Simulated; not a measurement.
A crystal relaxed with r2SCAN+rVV10 in a plane-wave code has space group P4/nmm:1 (No. 129) and a = 4.002 Å, c = 8.764 Å.

```tsv
atom	site	x	y	z
Ca	2c	0.0000	0.5000	0.1384
H	2a	0.0000	0.0000	0.0000
Xx	2c	0.0000	0.5000	0.6823
```

The r2SCAN gap is indirect, 3.66 eV (Z to M), below the direct gap of 3.89 eV at Z. With HSE06 the valence top lies at Z and the conduction bottom at M, 4.11 eV higher; the smallest vertical gap, at Z, is 4.50 eV. Meshes: r2SCAN 6×6×4, HSE06 4×4×2. r2SCAN's ε∞ is 4.3 along x and y, 4.1 along z.

**Question.** Which element is Xx?
A. Br
B. F
C. I
D. Cl

**Answer.** C. Xx is I: a 6-atom cell of CaHI started from a crystallographic database with hydrogen sites as listed. Ca has 4 H at 2.34 Å and 4 I at 3.24 Å; H has 4 Ca at 2.34 Å and 4 I at 3.43 Å; I has 4 Ca at 3.24 Å and 4 H at 3.43 Å.

(Simulation; spin polarisation is off.)

No spin-orbit coupling is included; it can move band edges with weight on the heavy atoms by tenths of an eV.

The meshes of the hybrids are coarse, so their gaps aren't converged to the digits shown.

For a response run the program warns that the ground state's bands aren't all converged, so ε∞ carries an extra error.

Run times: 8 timed runs behind this (inputs of 6 atoms) took 4 to 96 s of wall time each (median 45 s), on 2 threads of AMD EPYC 7R13 (Zen 3), plus one NVIDIA H100 GPU for 3 of the runs. The hosts were shared, so the times are rough. The program was a development build.
